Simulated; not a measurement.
## Equilibrium volume of ZnNi by functional

```cif
data_structure
_symmetry_space_group_name_H-M 'P4/mmm'
_symmetry_Int_Tables_number 123
_cell_length_a 2.6966
_cell_length_b 2.6966
_cell_length_c 3.1820
_cell_angle_alpha 90.000
_cell_angle_beta 90.000
_cell_angle_gamma 90.000
_cell_volume 23.14
loop_
_atom_site_label
_atom_site_type_symbol
_atom_site_symmetry_multiplicity
_atom_site_Wyckoff_symbol
_atom_site_fract_x
_atom_site_fract_y
_atom_site_fract_z
_atom_site_occupancy
Zn1 Zn 1 d 0.50000 0.50000 0.50000 1
Ni1 Ni 1 a 0.00000 0.00000 0.00000 1
```

The runs use the primitive cell with vectors (2.697, 0.000, 0.000), (0.000, 2.697, 0.000), (0.000, 0.000, 3.182) Å, to which the k mesh refers.

It takes space group P4/mmm (No. 123, tetragonal). The conventional cell has a = 2.697 Å, b = 2.697 Å, c = 3.182 Å, α = 90.00°, β = 90.00°, γ = 90.00°. Zn (site symmetry 4/mmm) is surrounded by 8 Ni at 2.48 Å and 4 Zn at 2.70 Å. Ni (site symmetry 4/mmm) is surrounded by 8 Zn at 2.48 Å and 4 Ni at 2.70 Å.

Structure from Materials Project entry mp-429 (possibly hypothetical), not relaxed further.

Spin polarisation is left out, and whether a magnetic state lies lower isn't shown here.

All-electron LAPW, scalar-relativistic.

Numerical set-up: a Γ-centred 12×12×10 k mesh, Fermi–Dirac smearing of 0.03 eV, basis error target 1 meV/atom, no spin polarisation.

With r²SCAN, a Birch–Murnaghan fit over five volumes gives V0 = 11.55 Å³/atom, B0 = 169.3 GPa and B0′ = 4.85. At the listed cell (11.57 Å³/atom) the functionals give these pressures:

```json
{"functional": "r²SCAN", "P (GPa)": "-0.21"}
{"functional": "LDA", "P (GPa)": "-7.97"}
{"functional": "PBEsol", "P (GPa)": "-1.51"}
{"functional": "PBE", "P (GPa)": "6.97"}
```

Q: Taking the stiffness at this cell, B = B0 + B0′P = 168.3 GPa, to hold for all functionals, estimate each one's zero-pressure volume for this shape.

A: Murnaghan's form from the cell, V0 = V (1 − B0′P/B)^(−1/B0′), gives LDA 11.09, PBEsol 11.47, PBE 12.12 Å³/atom, against 11.55 for r²SCAN; in length, LDA -1.4 %, PBEsol -0.3 %, PBE +1.6 % from r²SCAN. Each functional's own stiffness differs, by 20 to 30 % at times, and the shifts of volume are uncertain by as much.

Time and hardware: 8 timed runs behind this (inputs of 2 atoms) needed 19 to 55 s of wall time each (median 41 s), on one thread of Arm Neoverse V1 (where recorded). Launch command of the longest: `dft run input.yaml --threads 1 --pin off --max-ram 2048MiB --backend cpu --events-out ev --progress --plain --runs-dir out`. Some hosts were shared, and the program was a development build.
